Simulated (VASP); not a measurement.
InTe:

```
CELL_PARAMETERS angstrom
0.00000 3.14338 3.14338
3.14338 0.00000 3.14338
3.14338 3.14338 0.00000
ATOMIC_POSITIONS crystal
In 0.00000 0.00000 0.00000
Te 0.50000 0.50000 0.50000
```

```yaml
Program: VASP 6.6.1
Task: relaxation of cell and atoms
Functional: LDA
Potentials_or_basis: VASP PAW LDA potentials, release 64 (In_d, Te)
Cutoff: 600 eV
k_mesh: 12 × 12 × 12
Occupations: gaussian, width 0.1 eV
Spin: no spin polarisation
```

At the start: pressure -3.9 GPa; volume 31.06 Å³/atom.

Problem. Where does the relaxation end?

Solution. Over 3 steps the energy falls by 34.7 meV/atom and the volume is 28.40 Å³/atom (-8.6 %); space group Fm-3m (No. 225, to 0.05 Å).

The path:
```csv
step,energy change (eV),largest force (eV/Å),pressure (GPa),volume (Å³)
1,0.0000,0.0000,-3.87,62.12
2,-0.0652,0.0000,1.16,55.61
3,-0.0693,0.0000,0.02,56.79
```

Final structure:
```xyz
2
Lattice="0.0000 3.0509 3.0509 3.0509 0.0000 3.0509 3.0509 3.0509 0.0000" Properties=species:S:1:pos:R:3 pbc="T T T"
In    0.0000    0.0000    0.0000
Te    3.0509    3.0509    3.0509
```

The LDA cell relaxation behind this (2 atoms in its input) took 78 s (wall time) on one MPI rank of AMD EPYC 9R45 (Zen 5). The command was `mpirun -np 1 vasp_std > vasp.out`. The host was shared, so the time is rough.
